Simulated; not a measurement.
The system is AlRh.

```xyz
2
Lattice="2.9773 0.0000 0.0000 0.0000 2.9773 0.0000 0.0000 0.0000 2.9773" Properties=species:S:1:pos:R:3 pbc="T T T"
Rh    1.4887    1.4887    1.4887
Al    0.0000    0.0000    0.0000
```

The cell comes from a database or a generator and needn't be the stable form of this composition.

Base run:

| Property | Result |
| --- | --- |
| Program | unnamed code |
| Functional | PBEsol |
| Potentials or basis | built-in PAW |
| Cutoff | 420 eV (not typed: the program's choice for these potentials) |
| k mesh | 9 × 9 × 9 |
| Occupations | fermi-dirac, width 0.05 eV |
| Spin | no spin polarisation |

Its results: band gap on the k mesh none (metal or under the smearing width); pressure -1.2 GPa.

Task: After a change of settings the same cell gave: band gap on the k mesh none (metal or under the smearing width); pressure 4.8 GPa. Which change was it?
A. functional from PBEsol to BLYP
B. functional from PBEsol to PBE
C. functional from PBEsol to RPBE
D. functional from PBEsol to revPBE

Result: B.

PBE binds less tightly than PBEsol, so the same cell stands under more pressure.

Caveats: the PAW data sets come from PBE, with cores solved anew for the run's functional, which leaves a small shift of forces and pressure (some runs).

Time and hardware: 8 timed runs behind this (inputs of 2 atoms) took 0.85 to 4.9 s of wall time each (median 0.95 s), on 2 threads of Arm Neoverse V2. For example: PBE band structure, 0.85 s; PBEsol band structure with spin-orbit coupling, 4.9 s. The times give a sense of scale, and aren't a controlled comparison. The hosts were shared, and the program was a development build.
